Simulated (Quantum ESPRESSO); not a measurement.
YbP:

```
CELL_PARAMETERS angstrom
0.00000 2.77575 2.77575
2.77575 0.00000 2.77575
2.77575 2.77575 0.00000
ATOMIC_POSITIONS crystal
Yb 0.50000 0.50000 0.50000
P 0.00000 0.00000 0.00000
```

| Property | Result |
| --- | --- |
| Program | Quantum ESPRESSO 7.5 |
| Task | single point |
| Functional | PBE |
| Potentials or basis | SSSP 1.3 efficiency PBE |
| Cutoff | 748 eV |
| Density cutoff | 5987 eV |
| k mesh | 8 × 8 × 8 |
| Occupations | fermi-dirac, width 0.05 eV |
| Spin | collinear spin, ferromagnetic start |
| Starting moments | [1.0, 0.0] μB |

On this cell: pressure 2.0 GPa; largest force zero by symmetry; net moment 0.11 μB per cell; site moments Yb +0.10; P +0.00 μB; band gap on the k mesh none (metal or under the smearing width).

The same run follows on a disturbed copy (atoms moved at random, drawn with an rms of 0.05 Å):

```
Yb P
1.0
     0.00000    2.77575    2.77575
     2.77575    0.00000    2.77575
     2.77575    2.77575    0.00000
Yb P
1 1
Direct
  0.49115 0.49913 0.49868
  0.99416 0.99149 0.01357
```

Problem. What does the disturbed cell give?

Solution. The energy (extrapolated to zero smearing) moves by +4.6 meV/atom; pressure 2.1 GPa; largest force 0.338 eV/Å; net moment 0.09 μB per cell; site moments Yb +0.08; P +0.00 μB; band gap on the k mesh none (metal or under the smearing width).

Forces in eV/Å, atoms in the order of the input:
```
Yb   0.122  0.305 -0.078
P   -0.122 -0.305  0.078
```

Stress tensor (GPa, compression positive):
```
 2.06 -0.04  0.01
-0.04  2.31  0.02
 0.01  0.02  2.03
```

Caveats: spin-orbit coupling is left out, which moves the levels of the heavy elements; without U or exact exchange the f levels are misplaced, which can close gaps and shift moments and volumes.

Timing: of two timed runs behind this (PBE single point; inputs of 2 atoms), the shorter needed 2.4 min of wall time and the longer 11 min, on one thread of Arm Neoverse V2. Launch command of the longer: `OMP_NUM_THREADS=1 pw.x -in pw.in > pw.out`. The hosts were shared with other jobs, which can slow a run.
